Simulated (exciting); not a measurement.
# B2W (P6/mmm) in exciting: reference runs, part 2 of 2

exciting sodium.

### 3 Equation of state, PBEsol, 7.55 Å³/atom (volume scaled by 0.94)

Contents of input.xml:

```xml
<input>
  <title>B2W</title>
  <structure speciespath="./" tshift="false">
    <crystal scale="1">
      <basevect>5.590471372060 0.000000000000 0.000000000000</basevect>
      <basevect>-2.795235686125 4.841490227306 0.000000000000</basevect>
      <basevect>0.000000000000 0.000000000000 5.646005855962</basevect>
    </crystal>
    <species speciesfile="W.xml" rmt="2.3">
      <atom coord="0.000000000000 0.000000000000 0.000000000000"/>
    </species>
    <species speciesfile="B.xml" rmt="1.45">
      <atom coord="0.666666666700 0.333333333300 0.500000000000"/>
      <atom coord="0.333333333300 0.666666666700 0.500000000000"/>
    </species>
  </structure>
  <groundstate do="fromscratch" ngridk="10 10 9" rgkmax="7" gmaxvr="14" lmaxapw="10" lmaxmat="10" lmaxvr="8" xctype="GGA_PBE_SOL" stype="Fermi Dirac" swidth="0.00183747" nempty="16" ValenceRelativity="iora*" epsengy="1e-05" epspot="1e-05" maxscl="60" outputlevel="normal"/>
</input>
```

Potentials or basis: all-electron LAPW+lo, shipped species files, valence relativity iora*.

Started as:

```console
$ OMP_NUM_THREADS=1 exciting_smp
```

Run time: 11 min. Hardware: 1 thread of Intel Xeon at 2.50GHz (Skylake/Cascade Lake), shared host; peak memory 0.16 GiB.

It converged, with:

| Property | Result |
| --- | --- |
| Free energy | -441119.8863 eV |
| Band gap on the k mesh | none (metal or under the smearing width) |
| All electrons inside the program's atomic spheres | W 71.73; B 3.39 (radii W 2.3, B 1.45 bohr) |

Caveat: the log's total energy holds no entropy term; the free energy is that total less TS from the occupations.

### 4 Equation of state, PBEsol, 7.71 Å³/atom (volume scaled by 0.96)

input.xml: that of step 3 with these lines changed.

```diff
@@ -4,5 +4,5 @@
     <crystal scale="1">
-      <basevect>5.590471372060 0.000000000000 0.000000000000</basevect>
-      <basevect>-2.795235686125 4.841490227306 0.000000000000</basevect>
-      <basevect>0.000000000000 0.000000000000 5.646005855962</basevect>
+      <basevect>5.629842185978 0.000000000000 0.000000000000</basevect>
+      <basevect>-2.814921092989 4.875586352249 0.000000000000</basevect>
+      <basevect>0.000000000000 0.000000000000 5.685767770622</basevect>
     </crystal>
```

Potentials or basis: all-electron LAPW+lo, shipped species files, valence relativity iora*.

Started as:

```console
$ OMP_NUM_THREADS=1 exciting_smp
```

INFO.OUT:

```text
================================================================================
EXCITING SODIUM started
[... 10 lines left out ...]

 Lattice vectors (cartesian) :
      5.6298421860      0.0000000000      0.0000000000
     -2.8149210930      4.8755863522      0.0000000000
      0.0000000000      0.0000000000      5.6857677706

 Reciprocal lattice vectors (cartesian) :
      1.1160499885      0.6443517613     -0.0000000000
      0.0000000000      1.2887035227      0.0000000000
      0.0000000000     -0.0000000000      1.1050724477

 Unit cell volume                           :     156.0673984877
 Brillouin zone volume                      :       1.5893787930

 Species :    1 (W)
     parameters loaded from                 :    W.xml
     name                                   :    tungsten
     nuclear charge                         :     -74.00000000
[... 364 lines left out ...]
 Absolute change in total energy   (target) :   6.55556      ( 0.100000E-04)
 Charge distance                   (target) :  0.297364E-02  ( 0.100000E-04)

++++++++++++++++++++++++++++++++++++++++++++++++++++++++++++++++++++++++++++++++
[... 6 further cycles ...]
+ SCF iteration number :   17                                                  +
++++++++++++++++++++++++++++++++++++++++++++++++++++++++++++++++++++++++++++++++
 Total energy                               :    -16210.85683031
 _______________________________________________________________
 Fermi energy                               :         0.69218238
 Kinetic energy                             :     18256.91300420
 Coulomb energy                             :    -34138.95179167
 Exchange energy                            :      -323.32811981
 Correlation energy                         :        -5.48992303
[... 276 lines left out ...]
 RMS change in effective potential (target) :  0.375080E-06  ( 0.100000E-04)
 Absolute change in total energy   (target) :  0.501425E-05  ( 0.100000E-04)
 Charge distance                   (target) :  0.654521E-08  ( 0.100000E-04)

++++++++++++++++++++++++++++++++++++++++++++++++++++++++++++++++++++++++++++++++
| Convergency criteria checked for the last 2 iterations                       +
| Convergence targets achieved. Performing final SCF iteration                 +
++++++++++++++++++++++++++++++++++++++++++++++++++++++++++++++++++++++++++++++++
 Total energy                               :    -16210.86268146
 _______________________________________________________________
 Fermi energy                               :         0.69217695
 Kinetic energy                             :     18256.91058764
 Coulomb energy                             :    -34138.95511875
 Exchange energy                            :      -323.32822746
 Correlation energy                         :        -5.48992289

 DOS at Fermi energy (states/Ha/cell)       :        30.01260873

 Electron charges :
     core                                   :        50.00000000
     core leakage                           :         0.00162373
     valence                                :        34.00000000
     interstitial                           :         5.59543936
     charge in muffin-tin spheres :
                  atom     1     W          :        71.67749842
                  atom     2     B          :         3.36353111
                  atom     3     B          :         3.36353111
     total charge in muffin-tins            :        78.40456064
     total charge                           :        84.00000000

++++++++++++++++++++++++++++++++++++++++++++++++++++++++++++++++++++++++++++++++
[... 12 lines left out ...]
| EXCITING SODIUM stopped                                                      =
================================================================================
```

Wall time 10 min (1 thread of Intel Xeon at 2.50GHz (Skylake/Cascade Lake), shared host); peak memory 0.16 GiB.

What came out:

| Item | Value |
| --- | --- |
| Free energy | -441120.0547 eV |
| Band gap on the k mesh | none (metal or under the smearing width) |
| All electrons inside the program's atomic spheres | W 71.68; B 3.36 (radii W 2.3, B 1.45 bohr) |

Caveat: the log's total energy holds no entropy term; the free energy is that total less TS from the occupations.

### 5 Equation of state, PBEsol, 8.03 Å³/atom

input.xml: that of step 4 with these lines changed.

```diff
@@ -4,5 +4,5 @@
     <crystal scale="1">
-      <basevect>5.629842185978 0.000000000000 0.000000000000</basevect>
-      <basevect>-2.814921092989 4.875586352249 0.000000000000</basevect>
-      <basevect>0.000000000000 0.000000000000 5.685767770622</basevect>
+      <basevect>5.706972896370 0.000000000000 0.000000000000</basevect>
+      <basevect>-2.853486448185 4.942383506911 0.000000000000</basevect>
+      <basevect>0.000000000000 0.000000000000 5.763664680109</basevect>
     </crystal>
```

Started as:

```console
$ OMP_NUM_THREADS=1 exciting_smp
```

It took 11 min on 1 thread of Intel Xeon at 2.50GHz (Skylake/Cascade Lake), shared host; peak memory 0.16 GiB.

Results (log left out):

```
Free energy                                       : -441120.2937 eV
Band gap on the k mesh                            : none (metal or under the smearing width)
All electrons inside the program's atomic spheres : W 71.59; B 3.32 (radii W 2.3, B 1.45 bohr)
```

Caveat: the log's total energy holds no entropy term; the free energy is that total less TS from the occupations.

### 6 Equation of state, PBEsol, 8.19 Å³/atom (volume scaled by 1.02)

input.xml: that of step 5 with these lines changed.

```diff
@@ -4,5 +4,5 @@
     <crystal scale="1">
-      <basevect>5.706972896370 0.000000000000 0.000000000000</basevect>
-      <basevect>-2.853486448185 4.942383506911 0.000000000000</basevect>
-      <basevect>0.000000000000 0.000000000000 5.763664680109</basevect>
+      <basevect>5.744768520384 0.000000000000 0.000000000000</basevect>
+      <basevect>-2.872384260097 4.975115477493 0.000000000000</basevect>
+      <basevect>0.000000000000 0.000000000000 5.801835757366</basevect>
     </crystal>
```

Potentials or basis: all-electron LAPW+lo, shipped species files, valence relativity iora*.

Started as:

```console
$ OMP_NUM_THREADS=1 exciting_smp
```

It took 10 min on 1 thread of Intel Xeon at 2.50GHz (Skylake/Cascade Lake), shared host; peak memory 0.16 GiB.

Results (log left out):

| Item | Value |
| --- | --- |
| Free energy | -441120.3702 eV |
| Band gap on the k mesh | none (metal or under the smearing width) |
| All electrons inside the program's atomic spheres | W 71.55; B 3.30 (radii W 2.3, B 1.45 bohr) |

Caveat: the log's total energy holds no entropy term; the free energy is that total less TS from the occupations.

### 7 Equation of state, PBEsol, 8.35 Å³/atom (volume scaled by 1.04)

input.xml: that of step 6 with these lines changed.

```diff
@@ -4,5 +4,5 @@
     <crystal scale="1">
-      <basevect>5.744768520384 0.000000000000 0.000000000000</basevect>
-      <basevect>-2.872384260097 4.975115477493 0.000000000000</basevect>
-      <basevect>0.000000000000 0.000000000000 5.801835757366</basevect>
+      <basevect>5.782073257234 0.000000000000 0.000000000000</basevect>
+      <basevect>-2.891036628712 5.007422327349 0.000000000000</basevect>
+      <basevect>0.000000000000 0.000000000000 5.839511071210</basevect>
     </crystal>
```

Started as:

```console
$ OMP_NUM_THREADS=1 exciting_smp
```

Run time: 9.3 min. Hardware: 1 thread of Intel Xeon at 2.50GHz (Skylake/Cascade Lake), shared host; peak memory 0.16 GiB.

The run converged. Its results:

| Item | Value |
| --- | --- |
| Free energy | -441120.4214 eV |
| Band gap on the k mesh | none (metal or under the smearing width) |
| All electrons inside the program's atomic spheres | W 71.51; B 3.28 (radii W 2.3, B 1.45 bohr) |

Caveat: the log's total energy holds no entropy term; the free energy is that total less TS from the occupations.

### 8 Equation of state, PBEsol, 8.51 Å³/atom (volume scaled by 1.06)

input.xml: that of step 7 with these lines changed.

```diff
@@ -4,5 +4,5 @@
     <crystal scale="1">
-      <basevect>5.782073257234 0.000000000000 0.000000000000</basevect>
-      <basevect>-2.891036628712 5.007422327349 0.000000000000</basevect>
-      <basevect>0.000000000000 0.000000000000 5.839511071210</basevect>
+      <basevect>5.818902742326 0.000000000000 0.000000000000</basevect>
+      <basevect>-2.909451371258 5.039317596934 0.000000000000</basevect>
+      <basevect>0.000000000000 0.000000000000 5.876706412004</basevect>
     </crystal>
```

Started as:

```console
$ OMP_NUM_THREADS=1 exciting_smp
```

It took 9.2 min on 1 thread of Intel Xeon at 2.50GHz (Skylake/Cascade Lake), shared host; peak memory 0.16 GiB.

The run converged. Its results:

| Quantity | Value |
| --- | --- |
| Free energy | -441120.4496 eV |
| Band gap on the k mesh | none (metal or under the smearing width) |
| All electrons inside the program's atomic spheres | W 71.48; B 3.27 (radii W 2.3, B 1.45 bohr) |

Caveat: the log's total energy holds no entropy term; the free energy is that total less TS from the occupations.

### 9 Equation of state, PBEsol

Potentials or basis: all-electron LAPW+lo, shipped species files, valence relativity iora*.

This step only gathers the single runs of the series.

Results:

| Quantity | Value |
| --- | --- |
| Equilibrium volume | outside the volumes run |

Energy against volume, from the lowest point:
```
volume (Å³/atom)  energy (meV/atom)
           7.548             187.78
           7.709             131.63
           8.030              51.97
           8.191              26.48
           8.351               9.39
           8.512               0.00
```

Caveat: the minimum lies near or beyond the end of the volumes run.
